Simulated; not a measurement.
Crystal: TaRu.

```
Ta Ru
1.0
     3.05300    0.00000    0.00000
     0.00000    3.05300    0.00000
     0.00000    0.00000    3.38900
Ta Ru
1 1
Direct
  0.50000 0.50000 0.50000
  0.00000 0.00000 0.00000
```

Base run:

* Program: an electronic-structure code
* Functional: PBEsol
* Potentials or basis: all-electron LAPW, scalar-relativistic
* Cutoff: 274 eV (chosen from the basis error)
* Basis error allowed: 0.001 eV/atom
* k mesh: 7 × 7 × 6
* Occupations: fermi-dirac, width 0.05 eV
* Spin: no spin polarisation

Its results: pressure -5.7 GPa.

The run is repeated on the same cell with these changes: k mesh from 7 × 7 × 6 to 9 × 9 × 8. What comes out?

Pressure -5.0 GPa.

Caveats: the k mesh is thin for a metal, which can move the energy by tens of meV per atom (some runs).

Time and hardware: of two timed runs behind this (inputs of 2 atoms), the shorter needed 53 s of wall time and the longer 63 s, on one thread of AMD EPYC (Zen 3). The hosts were shared with other jobs. The program was a development build.
